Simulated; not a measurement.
# YbAs (Fm-3m): magnetic orders compared

Which of a few magnetic orders of YbAs (Fm-3m) is lowest at one geometry?

Program: an electronic-structure code. Level of theory: DFT PBE+U (U_eff = 6 eV on Yb 4f), scalar-relativistic, plane waves, PAW. These are calculated values, not measurements.

**1. The starting structure**

The structure is cubic, space group Fm-3m (No. 225). Conventional cell: a = 5.909 Å, b = 5.909 Å, c = 5.909 Å, α = 90.00°, β = 90.00°, γ = 90.00°. Around Yb (site symmetry m-3m) lie 6 As at 2.95 Å. As (site symmetry m-3m) is surrounded by 6 Yb at 2.95 Å.

As a file:

```
Yb As
1.0
     0.00000    2.95460    2.95460
     2.95460    0.00000    2.95460
     2.95460    2.95460    0.00000
Yb As
1 1
Direct
  0.00000 0.00000 0.00000
  0.50000 0.50000 0.50000
```

An earlier run at PBE+U (U_eff = 6 eV on Yb 4f) left this cell at 25.793 Å³/atom and 0.00 GPa (8×8×8 mesh).

**2. Coarse mesh, to find the state of the open shells**

Contents of input.yaml:

```yaml
crystal:
  lattice:
    - [0.0, 2.9546049764, -2.9546049764]
    - [0.0, 2.9546049764, 2.9546049764]
    - [5.9092099528, 0.0, 0.0]
  atoms:
    - { symbol: Yb, position: [0.0, 0.0, 0.0], spin: 1.0 }
    - { symbol: As, position: [0.0, 1.0, 0.5] }
    - { symbol: Yb, position: [0.5, 0.5, 0.5], spin: 1.0 }
    - { symbol: As, position: [0.5, 1.5, 1.0] }
basis:
  ecutwfc: 420
  ecutrho_ratio: 4
kpoints:
  mp_grid: { grid: [4, 4, 3] }
hamiltonian:
  xc: pbe
  hubbard: { sites: [{ species: Yb, l: f, u_eff: 6.0 }] }
scf:
  occupations: { method: gaussian, width: 0.05 }
output:
  forces: true
  stress: true
  eigenvalues: true
  populations: true
  hubbard: { sites: [{ species: Yb, l: f }] }
magnetization:
  spin_polarized: true
```

Launch:

```console
$ dft run input.yaml --threads 8 --pin off --max-ram 22528MiB --backend cpu --events-out ev --progress --plain --runs-dir out
```

The program printed (excerpt; [...] marks lines left out):

```text
Warning: RAYON_NUM_THREADS=8 ignored (pool sized by the plan → 8); use --threads N
Yb: projections on atomic orbitals take those of the free atom [Kr 4d10] 4f14 5s2 5p6 5d0 6s2, of charge +0.00 (hamiltonian.pseudopotentials.projection_atoms); the dataset's partial waves leave at most 1.5e-4 of an orbital's norm unspanned inside its sphere
As: projections on atomic orbitals take those of the free atom [Ar] 3d10 4s2 4p3, of charge +0.00 (hamiltonian.pseudopotentials.projection_atoms); the dataset's partial waves leave at most 1.7e-6 of an orbital's norm unspanned inside its sphere
[...]
Pseudopotentials: kind: paw
Pseudopotential: Yb, paw, valence charge 24, recommended cutoff 420 eV (normal), Yb.paw
Pseudopotential: As, paw, valence charge 15, recommended cutoff 420 eV (normal), As.paw
Functional definition: PBE
[...]
Crystal: 4 atoms, lattice volume = 103.171 Å³
Basis set: ecut = 420 eV, 1963 PW (Γ), exchange–correlation on 60×60×80 points (8 copies of the dense FFT grid, shifted against one another)
Bands: 48, of which v1, the nominal top of the filled ones, is band 39 counted from 1 (38 counted from 0)
Symmetry: 32 space group operations
Space group: Fm-3m (ITA 225), of the structure as read, at distance tolerance 4.7e-5 Å
Magnetic group: BNS 225.116 (UNI 1618), of the structure as read, at distance tolerance 4.7e-5 Å
k-points: 12 of 48
[...]
  site symbol       q [e]    m [muB]
     0     Yb     23.9220    -0.0000
     1     As     15.0486    -0.0000
     2     Yb     23.9220    -0.0000
     3     As     15.0486    -0.0000
  spilling = 0.000756 (of n_electrons = 78.000000)
--- Occupation matrices: 2 shells (run DFT+U table (all-electron-ortho-atomic); ε = 5.29e-4) ---
  Yb0 f_4F: site group Oh (m-3m); on the run's cell D4h (4/mmm)
  Yb0 f_4F up     Tr n = 6.9228  λ = 0.979 0.979 0.981 0.995 0.995 0.996 0.999  [2× z3 0.50 (T1u 0.99) T1u(0.99)/Eu(1.00) | x(x2-3y2) 0.63 (T1u 1.00) T1u(1.00)/A2u(1.00) | 2× z(x2-y2) 0.50 (T2u 0.99) T2u(0.99)/Eu(1.00) | xz2 0.63 (T2u 1.00) T2u(1.00)/B1u(1.00) | xyz 1.00 (A2u 1.00) [...]
  Yb0 f_4F dn     Tr n = 6.9228  λ = 0.979 0.979 0.981 0.995 0.995 0.996 0.999  [2× z3 0.50 (T1u 0.99) T1u(0.99)/Eu(1.00) | x(x2-3y2) 0.62 (T1u 1.00) T1u(1.00)/A2u(1.00) | 2× z(x2-y2) 0.50 (T2u 0.99) T2u(0.99)/Eu(1.00) | xz2 0.62 (T2u 1.00) T2u(1.00)/B1u(1.00) | xyz 1.00 (A2u 1.00) [...]
  Yb2 f_4F: site group Oh (m-3m); on the run's cell D4h (4/mmm)
  Yb2 f_4F up     Tr n = 6.9228  λ = 0.979 0.979 0.981 0.995 0.995 0.996 0.999  [2× z3 0.50 (T1u 0.99) T1u(0.99)/Eu(1.00) | x(x2-3y2) 0.62 (T1u 1.00) T1u(1.00)/A2u(1.00) | 2× z(x2-y2) 0.50 (T2u 0.99) T2u(0.99)/Eu(1.00) | xz2 0.62 (T2u 1.00) T2u(1.00)/B1u(1.00) | xyz 1.00 (A2u 1.00) [...]
  Yb2 f_4F dn     Tr n = 6.9228  λ = 0.979 0.979 0.981 0.995 0.995 0.996 0.999  [2× z3 0.50 (T1u 0.99) T1u(0.99)/Eu(1.00) | x(x2-3y2) 0.63 (T1u 1.00) T1u(1.00)/A2u(1.00) | 2× z(x2-y2) 0.50 (T2u 0.99) T2u(0.99)/Eu(1.00) | xz2 0.63 (T2u 1.00) T2u(1.00)/B1u(1.00) | xyz 1.00 (A2u 1.00) [...]
  Tr n, λ and their labels are of the run-group-symmetrised matrices; stabiliser: 64 of 64 elements of G0×{1,Θ} (closed), max defect 7.0e-7 at τ = 1.1e-4
```

Wall time 29 s (8 threads of Arm Neoverse V1, shared host); peak memory 0.61 GiB.

Read off: volume 25.793 Å³/atom, pressure 0.19 GPa, no gap, no moment left.

**3. Ferromagnetic, larger cell**

input.yaml, as its differences from that of step 2:

```diff
@@ -14,3 +14,3 @@
 kpoints:
-  mp_grid: { grid: [4, 4, 3] }
+  mp_grid: { grid: [6, 6, 4] }
 hamiltonian:
@@ -20,2 +20,3 @@
   occupations: { method: gaussian, width: 0.05 }
+  lower_state_search: "off"
 output:
@@ -28 +29,7 @@
   spin_polarized: true
+checkpoint:
+  read: start.run
+  write: ck
+  compress: false
+  write_wavefunctions: false
+  write_every: 100000
```

start.run holds the state that an earlier run reached from these same starting moments.

Launch:

```console
$ dft run input.yaml --threads 8 --pin off --max-ram 22528MiB --backend cpu --events-out ev --progress --plain --runs-dir out
```

The program printed (excerpt; [...] marks lines left out):

```text
Warning: RAYON_NUM_THREADS=8 ignored (pool sized by the plan → 8); use --threads N
Yb: projections on atomic orbitals take those of the free atom [Kr 4d10] 4f14 5s2 5p6 5d0 6s2, of charge +0.00 (hamiltonian.pseudopotentials.projection_atoms); the dataset's partial waves leave at most 1.5e-4 of an orbital's norm unspanned inside its sphere
As: projections on atomic orbitals take those of the free atom [Ar] 3d10 4s2 4p3, of charge +0.00 (hamiltonian.pseudopotentials.projection_atoms); the dataset's partial waves leave at most 1.7e-6 of an orbital's norm unspanned inside its sphere
[...]
[... 4 set-up lines as earlier in the session ...]
[...]
Crystal: 4 atoms, lattice volume = 103.171 Å³
Basis set: ecut = 420 eV, 1963 PW (Γ), exchange–correlation on 60×60×80 points (8 copies of the dense FFT grid, shifted against one another)
[...]
WARN: the starting moments were not kept: the SCF closed with an absolute magnetisation of 4.8e-7 μB, where they sum to 2 μB in size (2 sites). That is at most 0.1 of that sum. Measured as dr2_m measures the in/out step, that magnetisation stands 1.2e-14 eV from none, at or under the [...]
--- Band table (eV; the first three rows and the last of 60) ---
[...]
Occupation matrices written to <dir>
--- Löwdin populations: 4 sites ---
  site symbol       q [e]    m [muB]
     0     Yb     23.9271    -0.0000
     1     As     15.0432    -0.0000
     2     Yb     23.9271    -0.0000
     3     As     15.0432    -0.0000
  spilling = 0.000762 (of n_electrons = 78.000000)
--- Occupation matrices: 2 shells (run DFT+U table (all-electron-ortho-atomic); ε = 2.00e-2, under-converged) ---
  Yb0 f_4F: site group Oh (m-3m); on the run's cell D4h (4/mmm)
  Yb0 f_4F up     Tr n = 6.9203  λ = 0.979 0.980 0.980 0.993 0.993 0.996 0.999  [7× z3 0.14 (T1u 0.43) T1u(0.43)/Eu(0.57)]
  Yb0 f_4F dn     Tr n = 6.9203  λ = 0.979 0.980 0.980 0.993 0.993 0.996 0.999  [7× z3 0.14 (T1u 0.43) T1u(0.43)/Eu(0.57)]
  Yb2 f_4F: site group Oh (m-3m); on the run's cell D4h (4/mmm)
  Yb2 f_4F up     Tr n = 6.9203  λ = 0.979 0.980 0.980 0.993 0.993 0.996 0.999  [7× z3 0.14 (T1u 0.43) T1u(0.43)/Eu(0.57)]
  Yb2 f_4F dn     Tr n = 6.9203  λ = 0.979 0.980 0.980 0.993 0.993 0.996 0.999  [7× z3 0.14 (T1u 0.43) T1u(0.43)/Eu(0.57)]
  Tr n, λ and their labels are of the run-group-symmetrised matrices; stabiliser: 64 of 64 elements of G0×{1,Θ} (closed), max defect 2.4e-8 at τ = 7.9e-3
```

It took 3.9 s on 8 threads of Arm Neoverse V1, shared host; peak memory 0.78 GiB.

Read off: volume 25.793 Å³/atom, pressure 0.01 GPa, no gap, no moment left.

**4. Coarse mesh, to find the state of the open shells**

Contents of input.yaml:

```yaml
crystal:
  lattice:
    - [0.0, 2.9546049764, -2.9546049764]
    - [0.0, 2.9546049764, 2.9546049764]
    - [5.9092099528, 0.0, 0.0]
  atoms:
    - { symbol: Yb, position: [0.0, 0.0, 0.0], spin: 1.0 }
    - { symbol: As, position: [0.0, 1.0, 0.5] }
    - { symbol: Yb, position: [0.5, 0.5, 0.5], spin: -1.0 }
    - { symbol: As, position: [0.5, 1.5, 1.0] }
basis:
  ecutwfc: 420
  ecutrho_ratio: 4
kpoints:
  mp_grid: { grid: [4, 4, 3] }
hamiltonian:
  xc: pbe
  hubbard: { sites: [{ species: Yb, l: f, u_eff: 6.0 }] }
scf:
  occupations: { method: gaussian, width: 0.05 }
output:
  forces: true
  stress: true
  eigenvalues: true
  populations: true
  hubbard: { sites: [{ species: Yb, l: f }] }
magnetization:
  spin_polarized: true
```

Launch:

```console
$ dft run input.yaml --threads 8 --pin off --max-ram 22528MiB --backend cpu --events-out ev --progress --plain --runs-dir out
```

The program printed (excerpt; [...] marks lines left out):

```text
Warning: RAYON_NUM_THREADS=8 ignored (pool sized by the plan → 8); use --threads N
Yb: projections on atomic orbitals take those of the free atom [Kr 4d10] 4f14 5s2 5p6 5d0 6s2, of charge +0.00 (hamiltonian.pseudopotentials.projection_atoms); the dataset's partial waves leave at most 1.5e-4 of an orbital's norm unspanned inside its sphere
As: projections on atomic orbitals take those of the free atom [Ar] 3d10 4s2 4p3, of charge +0.00 (hamiltonian.pseudopotentials.projection_atoms); the dataset's partial waves leave at most 1.7e-6 of an orbital's norm unspanned inside its sphere
[...]
[... 4 set-up lines as earlier in the session ...]
[...]
Crystal: 4 atoms, lattice volume = 103.171 Å³
[...]
  Yb0 f_4F dn     Tr n = 6.9229  λ = 0.979 0.979 0.981 0.995 0.995 0.996 0.999  [2× z3 0.50 (T1u 0.99) T1u(0.99)/Eu(1.00) | x(x2-3y2) 0.63 (T1u 1.00) T1u(1.00)/A2u(1.00) | 3× z(x2-y2) 0.33 (T2u 1.00) T2u(1.00)/Eu(0.67) | xyz 1.00 (A2u 1.00) A2u(1.00)/B2u(1.00)]
  Yb2 f_4F: site group Oh (m-3m); on the run's cell D4h (4/mmm)
  Yb2 f_4F up     Tr n = 6.9228  λ = 0.979 0.979 0.981 0.995 0.995 0.996 0.999  [2× z3 0.50 (T1u 0.99) T1u(0.99)/Eu(1.00) | x(x2-3y2) 0.62 (T1u 1.00) T1u(1.00)/A2u(1.00) | 3× z(x2-y2) 0.33 (T2u 1.00) T2u(1.00)/Eu(0.67) | xyz 1.00 (A2u 1.00) A2u(1.00)/B2u(1.00)]
  Yb2 f_4F dn     Tr n = 6.9228  λ = 0.979 0.979 0.981 0.995 0.995 0.996 0.999  [2× z3 0.50 (T1u 0.99) T1u(0.99)/Eu(1.00) | x(x2-3y2) 0.62 (T1u 1.00) T1u(1.00)/A2u(1.00) | 3× z(x2-y2) 0.33 (T2u 1.00) T2u(1.00)/Eu(0.67) | xyz 1.00 (A2u 1.00) A2u(1.00)/B2u(1.00)]
  Tr n, λ and their labels are of the run-group-symmetrised matrices; stabiliser: 64 of 64 elements of G0×{1,Θ} (closed), max defect 7.0e-6 at τ = 2.3e-4
```

Wall time 38 s (8 threads of Arm Neoverse V1, shared host); peak memory 0.61 GiB.

Result: volume 25.793 Å³/atom, pressure 0.19 GPa, no gap, no moment left.

**5. Antiferromagnetic, propagation vector (1, 0, 0)**

input.yaml, as its differences from that of step 4:

```diff
@@ -14,3 +14,3 @@
 kpoints:
-  mp_grid: { grid: [4, 4, 3] }
+  mp_grid: { grid: [6, 6, 4] }
 hamiltonian:
@@ -20,2 +20,3 @@
   occupations: { method: gaussian, width: 0.05 }
+  lower_state_search: "off"
 output:
@@ -28 +29,7 @@
   spin_polarized: true
+checkpoint:
+  read: start.run
+  write: ck
+  compress: false
+  write_wavefunctions: false
+  write_every: 100000
```

start.run holds the state that an earlier run reached from these same starting moments.

Launch:

```console
$ dft run input.yaml --threads 8 --pin off --max-ram 22528MiB --backend cpu --events-out ev --progress --plain --runs-dir out
```

The program printed (excerpt; [...] marks lines left out):

```text
Warning: RAYON_NUM_THREADS=8 ignored (pool sized by the plan → 8); use --threads N
Yb: projections on atomic orbitals take those of the free atom [Kr 4d10] 4f14 5s2 5p6 5d0 6s2, of charge +0.00 (hamiltonian.pseudopotentials.projection_atoms); the dataset's partial waves leave at most 1.5e-4 of an orbital's norm unspanned inside its sphere
As: projections on atomic orbitals take those of the free atom [Ar] 3d10 4s2 4p3, of charge +0.00 (hamiltonian.pseudopotentials.projection_atoms); the dataset's partial waves leave at most 1.7e-6 of an orbital's norm unspanned inside its sphere
[...]
[... 4 set-up lines as earlier in the session ...]
[...]
Crystal: 4 atoms, lattice volume = 103.171 Å³
Basis set: ecut = 420 eV, 1963 PW (Γ), exchange–correlation on 60×60×80 points (8 copies of the dense FFT grid, shifted against one another)
[...]
WARN: the starting moments were not kept: the SCF closed with an absolute magnetisation of 1.1e-7 μB, where they sum to 2 μB in size (2 sites). That is at most 0.1 of that sum. Measured as dr2_m measures the in/out step, that magnetisation stands 9.3e-16 eV from none, at or under the [...]
  site symbol       q [e]    m [muB]
     0     Yb     23.9271    -0.0000
     1     As     15.0432     0.0000
     2     Yb     23.9271    -0.0000
     3     As     15.0432     0.0000
  spilling = 0.000762 (of n_electrons = 78.000000)
--- Occupation matrices: 2 shells (run DFT+U table (all-electron-ortho-atomic); ε = 4.23e-3) ---
  Yb0 f_4F: site group Oh (m-3m); on the run's cell D4h (4/mmm)
  Yb0 f_4F up     Tr n = 6.9203  λ = 0.979 0.980 0.980 0.993 0.993 0.996 0.999  [3× z3 0.33 (T1u 1.00) T1u(1.00)/Eu(0.67) | 4× xyz 0.25 (T2u 0.75) T2u(0.75)/Eu(0.50)]
  Yb0 f_4F dn     Tr n = 6.9203  λ = 0.979 0.980 0.980 0.993 0.993 0.996 0.999  [3× z3 0.33 (T1u 1.00) T1u(1.00)/Eu(0.67) | 4× xyz 0.25 (T2u 0.75) T2u(0.75)/Eu(0.50)]
  Yb2 f_4F: site group Oh (m-3m); on the run's cell D4h (4/mmm)
  Yb2 f_4F up     Tr n = 6.9203  λ = 0.979 0.980 0.980 0.993 0.993 0.996 0.999  [3× z3 0.33 (T1u 1.00) T1u(1.00)/Eu(0.67) | 4× xyz 0.25 (T2u 0.75) T2u(0.75)/Eu(0.50)]
  Yb2 f_4F dn     Tr n = 6.9203  λ = 0.979 0.980 0.980 0.993 0.993 0.996 0.999  [3× z3 0.33 (T1u 1.00) T1u(1.00)/Eu(0.67) | 4× xyz 0.25 (T2u 0.75) T2u(0.75)/Eu(0.50)]
  Tr n, λ and their labels are of the run-group-symmetrised matrices; stabiliser: 64 of 64 elements of G0×{1,Θ} (closed), max defect 1.6e-6 at τ = 9.0e-4
```

It took 4.2 s on 8 threads of Arm Neoverse V1, shared host; peak memory 0.78 GiB.

In short: volume 25.793 Å³/atom, pressure 0.01 GPa, no gap, no moment left.

In this order, neighbours among magnetic atoms: 4 of 12 parallel, 6 of 6 parallel (shell by shell, nearest first).

**6. Coarse mesh, to find the state of the open shells**

Contents of input.yaml:

```yaml
crystal:
  lattice:
    - [-2.9546049764, -2.9546049764, 5.9092099528]
    - [-5.9092099528, -2.9546049764, 2.9546049764]
    - [-2.9546049764, -5.9092099528, 2.9546049764]
  atoms:
    - { symbol: Yb, position: [0.0, 0.0, 0.0], spin: 1.0 }
    - { symbol: As, position: [1.25, -0.75, -0.75] }
    - { symbol: Yb, position: [0.5, 0.5, 0.5], spin: 1.0 }
    - { symbol: As, position: [1.75, -0.25, -0.25] }
basis:
  ecutwfc: 420
  ecutrho_ratio: 4
kpoints:
  mp_grid: { grid: [4, 4, 4] }
hamiltonian:
  xc: pbe
  hubbard: { sites: [{ species: Yb, l: f, u_eff: 6.0 }] }
scf:
  occupations: { method: gaussian, width: 0.05 }
output:
  forces: true
  stress: true
  eigenvalues: true
  populations: true
  hubbard: { sites: [{ species: Yb, l: f }] }
magnetization:
  spin_polarized: true
```

Launch:

```console
$ dft run input.yaml --threads 8 --pin off --max-ram 22528MiB --backend cpu --events-out ev --progress --plain --runs-dir out
```

The program printed (excerpt; [...] marks lines left out):

```text
Warning: RAYON_NUM_THREADS=8 ignored (pool sized by the plan → 8); use --threads N
[...]
Yb: projections on atomic orbitals take those of the free atom [Kr 4d10] 4f14 5s2 5p6 5d0 6s2, of charge +0.00 (hamiltonian.pseudopotentials.projection_atoms); the dataset's partial waves leave at most 1.5e-4 of an orbital's norm unspanned inside its sphere
As: projections on atomic orbitals take those of the free atom [Ar] 3d10 4s2 4p3, of charge +0.00 (hamiltonian.pseudopotentials.projection_atoms); the dataset's partial waves leave at most 1.7e-6 of an orbital's norm unspanned inside its sphere
[...]
[... 4 set-up lines as earlier in the session ...]
[...]
Crystal: 4 atoms, lattice volume = 103.171 Å³
[...]
  Yb0 f_4F dn     Tr n = 6.9221  λ = 0.979 0.979 0.980 0.993 0.996 0.996 0.999  [2× z3 0.33 (T1u 0.98) T1u(0.98)/Eu(1.00) | z3 0.33 (T1u 1.00) T1u(1.00)/A2u(1.00) | z(x2-y2) 0.33 (T2u 1.00) T2u(1.00)/A1u(1.00) | 2× z(x2-y2) 0.33 (T2u 0.98) T2u(0.98)/Eu(1.00) | xyz 1.00 (A2u 1.00) [...]
  Yb2 f_4F: site group Oh (m-3m); on the run's cell D3d (-3m)
  Yb2 f_4F up     Tr n = 6.9221  λ = 0.979 0.979 0.980 0.993 0.996 0.996 0.999  [2× z3 0.33 (T1u 0.98) T1u(0.98)/Eu(1.00) | z3 0.33 (T1u 1.00) T1u(1.00)/A2u(1.00) | z(x2-y2) 0.33 (T2u 1.00) T2u(1.00)/A1u(1.00) | 2× z(x2-y2) 0.33 (T2u 0.98) T2u(0.98)/Eu(1.00) | xyz 1.00 (A2u 1.00) [...]
  Yb2 f_4F dn     Tr n = 6.9221  λ = 0.979 0.979 0.980 0.993 0.996 0.996 0.999  [2× z3 0.33 (T1u 0.98) T1u(0.98)/Eu(1.00) | z3 0.33 (T1u 1.00) T1u(1.00)/A2u(1.00) | z(x2-y2) 0.33 (T2u 1.00) T2u(1.00)/A1u(1.00) | 2× z(x2-y2) 0.33 (T2u 0.98) T2u(0.98)/Eu(1.00) | xyz 1.00 (A2u 1.00) [...]
  Tr n, λ and their labels are of the run-group-symmetrised matrices; stabiliser: 48 of 48 elements of G0×{1,Θ} (closed), max defect 4.9e-7 at τ = 1.9e-5
```

Wall time 26 s (8 threads of Arm Neoverse V1, shared host); peak memory 0.62 GiB.

Read off: volume 25.793 Å³/atom, pressure -0.10 GPa, no gap, no moment left.

**7. Ferromagnetic, larger cell**

input.yaml, as its differences from that of step 6:

```diff
@@ -14,3 +14,3 @@
 kpoints:
-  mp_grid: { grid: [4, 4, 4] }
+  mp_grid: { grid: [6, 6, 6] }
 hamiltonian:
@@ -20,2 +20,3 @@
   occupations: { method: gaussian, width: 0.05 }
+  lower_state_search: "off"
 output:
@@ -28 +29,7 @@
   spin_polarized: true
+checkpoint:
+  read: start.run
+  write: ck
+  compress: false
+  write_wavefunctions: false
+  write_every: 100000
```

start.run holds the state that an earlier run reached from these same starting moments.

Launch:

```console
$ dft run input.yaml --threads 8 --pin off --max-ram 22528MiB --backend cpu --events-out ev --progress --plain --runs-dir out
```

The program printed (excerpt; [...] marks lines left out):

```text
Warning: RAYON_NUM_THREADS=8 ignored (pool sized by the plan → 8); use --threads N
[...]
Yb: projections on atomic orbitals take those of the free atom [Kr 4d10] 4f14 5s2 5p6 5d0 6s2, of charge +0.00 (hamiltonian.pseudopotentials.projection_atoms); the dataset's partial waves leave at most 1.5e-4 of an orbital's norm unspanned inside its sphere
As: projections on atomic orbitals take those of the free atom [Ar] 3d10 4s2 4p3, of charge +0.00 (hamiltonian.pseudopotentials.projection_atoms); the dataset's partial waves leave at most 1.7e-6 of an orbital's norm unspanned inside its sphere
[...]
[... 4 set-up lines as earlier in the session ...]
[...]
Crystal: 4 atoms, lattice volume = 103.171 Å³
Basis set: ecut = 420 eV, 1973 PW (Γ), FFT grids on a1−a3, a2−a3, a3, exchange–correlation on 60×60×100 points (8 copies of the dense FFT grid, shifted against one another)
[...]
WARN: the starting moments were not kept: the SCF closed with an absolute magnetisation of 9.3e-7 μB, where they sum to 2 μB in size (2 sites). That is at most 0.1 of that sum. Measured as dr2_m measures the in/out step, that magnetisation stands 5.3e-14 eV from none, at or under the [...]
  spilling = 0.000759 (of n_electrons = 78.000000)
--- Occupation matrices: 2 shells (run DFT+U table (all-electron-ortho-atomic); ε = 1.12e-3) ---
  Yb0 f_4F: site group Oh (m-3m); on the run's cell D3d (-3m)
  Yb0 f_4F up     Tr n = 6.9208  λ = 0.980 0.981 0.981 0.994 0.994 0.994 0.999  [3× z3 0.33 (T1u 1.00) T1u(1.00)/Eu(0.67) | 3× z(x2-y2) 0.33 (T2u 1.00) T2u(1.00)/Eu(0.67) | xyz 1.00 (A2u 1.00) A2u(1.00)/A2u(1.00)]
  Yb0 f_4F dn     Tr n = 6.9208  λ = 0.980 0.981 0.981 0.994 0.994 0.994 0.999  [3× z3 0.33 (T1u 1.00) T1u(1.00)/Eu(0.67) | 3× z(x2-y2) 0.33 (T2u 1.00) T2u(1.00)/Eu(0.67) | xyz 1.00 (A2u 1.00) A2u(1.00)/A2u(1.00)]
  Yb2 f_4F: site group Oh (m-3m); on the run's cell D3d (-3m)
  Yb2 f_4F up     Tr n = 6.9208  λ = 0.980 0.981 0.981 0.994 0.994 0.994 0.999  [3× z3 0.33 (T1u 1.00) T1u(1.00)/Eu(0.67) | 3× z(x2-y2) 0.33 (T2u 1.00) T2u(1.00)/Eu(0.67) | xyz 1.00 (A2u 1.00) A2u(1.00)/A2u(1.00)]
  Yb2 f_4F dn     Tr n = 6.9208  λ = 0.980 0.981 0.981 0.994 0.994 0.994 0.999  [3× z3 0.33 (T1u 1.00) T1u(1.00)/Eu(0.67) | 3× z(x2-y2) 0.33 (T2u 1.00) T2u(1.00)/Eu(0.67) | xyz 1.00 (A2u 1.00) A2u(1.00)/A2u(1.00)]
  Tr n, λ and their labels are of the run-group-symmetrised matrices; stabiliser: 48 of 48 elements of G0×{1,Θ} (closed), max defect 4.1e-8 at τ = 2.4e-4
```

Wall time 4 s (8 threads of Arm Neoverse V1, shared host); peak memory 0.8 GiB.

Result: volume 25.793 Å³/atom, pressure 0.06 GPa, no gap, no moment left.

(Part 1 of 2 ends here.)
